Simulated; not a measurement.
## LaAs: what relativity and spin–orbit coupling change

```
CELL_PARAMETERS angstrom
0.00000 3.06250 3.06250
3.06250 0.00000 3.06250
3.06250 3.06250 0.00000
ATOMIC_POSITIONS crystal
La 0.00000 0.00000 0.00000
As 0.50000 0.50000 0.50000
```

Atom numbers follow the list: La1, As2.

The cell is COD entry 9008656, as deposited and not checked against the literature; nothing was relaxed.

One fixed cell is solved with PBE by full-potential LAPW under different relativistic treatments. Pressure is positive in compression.

The runs use a Γ-centred 12×12×12 k mesh, Fermi–Dirac smearing of 0.05 eV, basis error target 1 meV/atom, no spin polarisation.

Gaps under 0.4 eV may close at points that the mesh misses.

```json
{"setting": "scalar-relativistic", "P (GPa)": "2.38", "gap over the k mesh and a high-symmetry path (eV)": "none", "lowest level at Γ above −25 eV, from the valence-band top or, without a gap, the Fermi level (eV)": "-15.57"}
{"setting": "non-relativistic", "P (GPa)": "?", "gap over the k mesh and a high-symmetry path (eV)": "0.13", "lowest level at Γ above −25 eV, from the valence-band top or, without a gap, the Fermi level (eV)": "?"}
{"setting": "with spin–orbit coupling", "P (GPa)": "2.33", "gap over the k mesh and a high-symmetry path (eV)": "none", "lowest level at Γ above −25 eV, from the valence-band top or, without a gap, the Fermi level (eV)": "-17.32"}
```

Give the missing entry: row "non-relativistic", column "lowest level at Γ above −25 eV, from the valence-band top or, without a gap, the Fermi level (eV)".

-14.23.

Give the missing entry: row "non-relativistic", column "P (GPa)".

3.99.

Timing: 3 timed runs behind this (inputs of 2 atoms) took 9.5 s to 3.4 min of wall time each, on one thread (processor not recorded). The program was a development build.
